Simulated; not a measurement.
Computed with DFT PBE, scalar-relativistic, plane waves, PAW. All cells share a 420 eV cutoff and Γ-centred k meshes spaced at most about 0.3 Å⁻¹ (about 0.25 or finer for metals, 2π included). No spin polarisation in the final relaxations.

All energies are static (0 K, no zero-point motion).

Compare these two cells of AlBW, each relaxed at this level.

1.

```
CELL_PARAMETERS angstrom
3.09697 0.00000 0.00000
-1.54848 2.68205 0.00000
0.00000 0.00000 9.38143
ATOMIC_POSITIONS crystal
Al 0.33333 0.66667 0.36857
Al 0.33333 0.66667 0.63143
B 0.00000 0.00000 0.00000
B 0.66667 0.33333 0.50000
W 0.66667 0.33333 0.14730
W 0.66667 0.33333 0.85270
```

2.

```
CELL_PARAMETERS angstrom
3.08731 0.00000 0.00000
0.00000 3.08731 0.00000
0.00000 0.00000 4.15245
ATOMIC_POSITIONS crystal
Al 0.50000 0.50000 0.00000
B 0.50000 0.50000 0.50000
W 0.00000 0.00000 0.50000
```

Question: Which form is favoured at zero pressure, and by what margin per atom?

Answer: Cell 2 is lower, by 79 meV/atom. Cell 1 has space group P-6m2 (No. 187), 13.0 Å³/atom and no gap on its mesh; cell 2 has space group P4/mmm (No. 123), 13.2 Å³/atom and no gap. Counting B atoms around Al and W (those within 1.25 times the shortest such distance or 1.15 times the sum of covalent radii), cell 1 has Al 3, W 3 and cell 2 has Al 2, W 4. Even the lower one lies +0.18 eV/atom against the reference forms of the elements (uncorrected), so neither is stable at this level. Both come from invented guesses. A third cell relaxed alike, in Cmcm (a cell as deposited in COD), lies 0.48 eV/atom below the lower of the two.

Spin–orbit coupling, which can matter for W, is left out. Cells relaxed within their symmetry can be saddle points.

Run times: 3 of the runs behind this (PBE cell relaxation; inputs of 3 to 6 atoms) needed 59 s to 2.3 min of wall time each, on one thread of AMD EPYC 7R43 (Zen 3). Launch command: `dft run input.yaml --threads 1 --pin off --max-ram 2560MiB --backend cpu --events-out ev --progress --plain --runs-dir out`. The hosts were shared with other jobs. The program was a development build.
